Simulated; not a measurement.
**GaP: from supercell energies to defect levels (C on the P site)**

All numbers below come from DFT LDA, scalar-relativistic, plane waves, PAW. (420 eV cutoff, 2×2×2 k-mesh, shifted by half a step, Gaussian smearing of 0.01 eV, collinear spin in charge 0 alone)

Host crystal, relaxed:

```cif
data_structure
_symmetry_space_group_name_H-M 'P 1'
_symmetry_Int_Tables_number 1
_cell_length_a 3.8122
_cell_length_b 3.8122
_cell_length_c 3.8122
_cell_angle_alpha 60.000
_cell_angle_beta 60.000
_cell_angle_gamma 60.000
_cell_volume 39.18
loop_
_atom_site_label
_atom_site_type_symbol
_atom_site_fract_x
_atom_site_fract_y
_atom_site_fract_z
_atom_site_occupancy
Ga1 Ga 0.00000 0.00000 0.00000 1
P1 P 0.75000 0.75000 0.75000 1
```

The C on the P site was set at (0.750, 0.750, 0.750) of the host cell, in a supercell of 32 sites (627 Å³), relaxed at fixed cell in each charge q, from a start with the atoms near it displaced at random. The host's Kohn–Sham gap is 1.38 eV and its static dielectric constant 12.5 (mean). For each charge: the supercell's free energy over the neutral one with q electrons exchanged at the valence band top, F(q) − F(0) + qE_v; the image-charge term; and the term that aligns the potential far from the defect with the host's.

```
 q F(q) − F(0) + qE_v (eV) image charge (eV) alignment (eV)
 0                    0.000              0.000           0.000
-1                   -0.776              0.195           0.150
```

Problem. Add the terms and find the levels between neighbouring charges, ε(q/q′) = [A(q′) − A(q)]/(q − q′), with and without the two corrections.

Solution. A(q): 0.000 eV for 0, -0.431 eV for -1.
```csv
level,corrected (eV over E_v),uncorrected (eV)
(0/-1),-0.43,-0.78
```

As a check, a point charge in a simple cubic cell of this volume has q²αe²/(2εL) = 0.191 q² eV (e² = 14.40 eV Å, α = 2.837, L = 8.56 Å); the shape of the real cell can change it somewhat. The term grows as q², so it pushes donor levels down and acceptor levels up. The program doubts the alignment for q = -1, so levels beside it are uncertain by about that term.

Problem. Which of these charges is lowest with the Fermi level at the valence band top, at mid-gap and at the conduction band bottom?

Solution. The line A(q) + qE_F that lies lowest gives the charge: -1 at E_F = 0.00 eV, -1 at E_F = 0.69 eV, -1 at E_F = 1.38 eV. (0/-1) falls outside this Kohn–Sham gap, so the change of charge isn't reached within it; the real gap is usually wider and may hold a localised level, while a level that comes from a carrier in the host's bands only marks the band edge and moves with it. In charge 0 the cell has partly filled levels, from a carrier spread over the host's bands, a defect level that the small cell broadens into a band, or a degenerate defect level, so the levels beside it are doubtful. In charge 0 the extra carrier may sit in the host's bands, sampled away from their edge; a term of -0.43 eV would put the level beside it at that edge (it also undoes corrections that don't apply to a spread carrier) and isn't included above. Charges beyond those computed could lie lower near the band edges.

Cost: 3 runs of about 38 core-minutes in all, on Intel Xeon Processor @ 2.70GHz (shared hosts).